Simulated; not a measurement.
# Ge3Mo5: one candidate structure

Aim: relax Ge3Mo5 from this start, structure listed in a database for this formula (I4/mcm, No. 140), and see where it ends.

Computed with an electronic-structure code (DFT PBE, scalar-relativistic, plane waves, PAW, unless a step's input says otherwise).

1 further run of the same task is left out (it didn't finish).

Symmetry: I4/mcm, No. 140, tetragonal system. The conventional cell has a = 9.848 Å, b = 9.848 Å, c = 4.964 Å, α = 90.00°, β = 90.00°, γ = 90.00°. Around Ge (site symmetry 422) lie 2 Ge at 2.48 Å and 8 Mo at 2.69 Å. Ge (site symmetry m2m) is surrounded by 10 Mo at 2.58 to 2.82 Å. Mo (site symmetry m) has 6 Ge at 2.58 to 2.82 Å and 5 Mo at 2.69 to 3.03 Å as nearest neighbours. Mo (site symmetry -42m) is surrounded by 2 Mo at 2.48 Å and 4 Ge at 2.65 Å.

As a file:

```cif
data_structure
_symmetry_space_group_name_H-M 'P 1'
_symmetry_Int_Tables_number 1
_cell_length_a 7.3930
_cell_length_b 7.3930
_cell_length_c 7.3930
_cell_angle_alpha 96.471
_cell_angle_beta 96.471
_cell_angle_gamma 140.770
_cell_volume 240.72
loop_
_atom_site_label
_atom_site_type_symbol
_atom_site_fract_x
_atom_site_fract_y
_atom_site_fract_z
_atom_site_occupancy
Ge1 Ge 0.25000 0.25000 0.00000 1
Ge2 Ge 0.75000 0.75000 0.00000 1
Ge3 Ge 0.66799 0.83201 0.50000 1
Ge4 Ge 0.16799 0.66799 0.83598 1
Ge5 Ge 0.83201 0.33201 0.16402 1
Ge6 Ge 0.33201 0.16799 0.50000 1
Mo1 Mo 0.27024 0.42272 0.69296 1
Mo2 Mo 0.72976 0.57728 0.30704 1
Mo3 Mo 0.25000 0.75000 0.50000 1
Mo4 Mo 0.75000 0.25000 0.50000 1
Mo5 Mo 0.42272 0.72976 0.15249 1
Mo6 Mo 0.57728 0.27024 0.84751 1
Mo7 Mo 0.22976 0.92272 0.15249 1
Mo8 Mo 0.07728 0.22976 0.30704 1
Mo9 Mo 0.92272 0.77024 0.69296 1
Mo10 Mo 0.77024 0.07728 0.84751 1
```

The structure above is the start of the run; the results belong to its end.

Formation energies count from the elements, computed with the same settings in runs not shown here.

| quantity | value |
| --- | --- |
| cell (conventional) | a = 9.893 Å, b = 9.893 Å, c = 4.992 Å, α = 90.00°, β = 90.00°, γ = 90.00° |
| space group | I4/mcm (No. 140) |
| volume | 15.27 Å³/atom |
| gap on the mesh | none (metal) |
| formation energy from the elements | -0.110 eV/atom |

In words: The space group stayed I4/mcm, and from the first guess the volume went from 15.04 to 15.27 Å³/atom. With -0.11 eV/atom it lies under the elements, which doesn't yet make it stable against other compounds of them.

Q: Write the input and the launch command of the relaxation that these results rest on.

A: The one used for the relaxation. It is one of several that fit.

The input, input.yaml:

```yaml
crystal:
  lattice:
    - [-4.9242393573, 4.9242393573, 2.4818272147]
    - [4.9242393573, -4.9242393573, 2.4818272147]
    - [4.9242393573, 4.9242393573, -2.4818272147]
  atoms:
    - { symbol: Ge, position: [0.25, 0.25, 0.0] }
    - { symbol: Ge, position: [0.75, 0.75, 0.0] }
    - { symbol: Ge, position: [0.66799113, 0.83200887, 0.5] }
    - { symbol: Ge, position: [0.16799113, 0.66799113, 0.83598226] }
    - { symbol: Ge, position: [0.83200887, 0.33200887, 0.16401774] }
    - { symbol: Ge, position: [0.33200887, 0.16799113, 0.5] }
    - { symbol: Mo, position: [0.27023541, 0.42272323, 0.69295864] }
    - { symbol: Mo, position: [0.72976459, 0.57727677, 0.30704136] }
    - { symbol: Mo, position: [0.25, 0.75, 0.5] }
    - { symbol: Mo, position: [0.75, 0.25, 0.5] }
    - { symbol: Mo, position: [0.42272323, 0.72976459, 0.15248782] }
    - { symbol: Mo, position: [0.57727677, 0.27023541, 0.84751218] }
    - { symbol: Mo, position: [0.22976459, 0.92272323, 0.15248782] }
    - { symbol: Mo, position: [0.07727677, 0.22976459, 0.30704136] }
    - { symbol: Mo, position: [0.92272323, 0.77023541, 0.69295864] }
    - { symbol: Mo, position: [0.77023541, 0.07727677, 0.84751218] }
basis:
  ecutwfc: 420
kpoints:
  mp_grid: { grid: [8, 8, 8] }
hamiltonian:
  xc: pbe
scf:
  occupations: { method: gaussian, width: 0.1 }
output:
  forces: true
  stress: true
  eigenvalues: true
  write_density: true
  write_potential: true
  elf: true
  volumetric_format: npy
relax:
  adjacent_minimum: "off"
  f_tol: 0.01
  max_steps: 80
  cell: { stress_tol: 0.05 }
```

Started as:

```bash
> dft run input.yaml --threads 4 --pin off --max-ram 10240MiB --backend cpu --events-out ev --progress --plain --runs-dir out
```

Wall times with 16 atoms in the input: PBE single point, 3.4 s; PBE cell relaxation, 87 s. They ran on 4 threads of Intel Xeon 6975P-C (Granite Rapids). The times give a sense of scale, and aren't a controlled comparison. The hosts were shared, so the times are rough. The program was a development build.
